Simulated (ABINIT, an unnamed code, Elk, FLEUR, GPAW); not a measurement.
**MoS2: band gap by level of theory**

The structure is hexagonal, space group P-6m2 (No. 187). The conventional cell has a = 3.184 Å, b = 3.184 Å, c = 17.335 Å, α = 90.00°, β = 90.00°, γ = 120.00°. Mo (site symmetry -6m2) has 6 S at 2.41 Å as nearest neighbours. S (site symmetry 3m) has 3 Mo at 2.41 Å as nearest neighbours.

Measurements of this composition are mostly on another form, of space group No. 194.

The cell holds a layer with vacuum beside it, so values per volume hang on the cell's height.

| rung | level | program and potentials | cutoff (eV) | k mesh | spin | core time | chip | band gap (eV) | notes |
| --- | --- | --- | --- | --- | --- | --- | --- | --- | --- |
| GGA | PBEsol | unnamed code, all-electron LAPW, scalar-relativistic | - | 8 × 8 × 2 | off | 68 s | Arm Neoverse V1 | 1.59 | from the band path |
| GGA | PBEsol | unnamed code, all-electron LAPW, scalar-relativistic | - | 10 × 10 × 2 | off | 72 s | Arm Neoverse V1 | 1.59 | from the band path |
| GGA | PBEsol | unnamed code, all-electron LAPW, relativistic spinors | - | 8 × 8 × 2 | SOC, no magnetisation | 5.9 min | Arm Neoverse V1 | 1.58 | from the band path |
| GGA + U (3 eV) | PBEsol+U (Mo d U = 3 eV) | GPAW, PAW data sets generated for this functional | 600 | 8 × 8 × 2 | off | - | Intel Xeon Skylake/Cascade Lake | 1.49 | from the band path |
| GGA + U (1 eV) | PBEsol+U (Mo d U = 1 eV) | GPAW, PAW data sets generated for this functional | 600 | 8 × 8 × 2 | off | - | Intel Xeon Skylake/Cascade Lake | 1.56 | from the band path |
| GGA | PBEsol | GPAW, PAW data sets generated for this functional | 600 | 8 × 8 × 2 | off | - | Intel Xeon Skylake/Cascade Lake | 1.57 | from the band path |
| GGA + U (4 eV) | PBEsol+U (Mo d U = 4 eV) | GPAW, PAW data sets generated for this functional | 600 | 8 × 8 × 2 | off | - | Intel Xeon Skylake/Cascade Lake | 1.37 | from the band path |
| LDA | LDA | ABINIT, JTH PAW LDA v2.0 | 544 | 10 × 10 × 2 | off | - | Arm Neoverse V1 | 1.59 | from the band path |
| GGA + U (6 eV) | PBEsol+U (Mo d U = 6 eV) | GPAW, PAW data sets generated for this functional | 600 | 8 × 8 × 2 | off | - | Intel Xeon Skylake/Cascade Lake | 1.00 | from the band path |
| LDA | LDA | Elk, all-electron APW+lo | - | 10 × 10 × 2 | off | - | Arm Neoverse V2 | 1.58 | from the band path |
| GGA | PBEsol | Elk, all-electron APW+lo | - | 10 × 10 × 2 | off | - | Arm Neoverse V2 | 1.58 | from the band path |
| LDA | LDA | FLEUR, all-electron, FLAPW | - | 10 × 10 × 2 | off | - | AMD EPYC 9R45 Zen 5 | 1.58 | from the band path |

Times are single runs on shared hosts, so they are rough; meshes, cutoffs and the tasks' sizes weigh on the time. Task: band structure. Gaps are the least found on the k mesh or the band path, and a mesh can miss the band edges. Meshes differ between rows, which moves values too. All levels ran on this one cell, unrelaxed unless noted. Meshes are those of the run's cell of 3 atoms unless a note names another. Runs on faulty files, with rough fits or with known faults for this quantity aren't shown. PBE isn't shown for this crystal.

By rung: LDA 1.58 to 1.59; GGA 1.57 to 1.59; GGA with SOC 1.58; GGA + U (3 eV) 1.49; GGA + U (1 eV) 1.56; GGA + U (4 eV) 1.37; GGA + U (6 eV) 1.00 (eV).
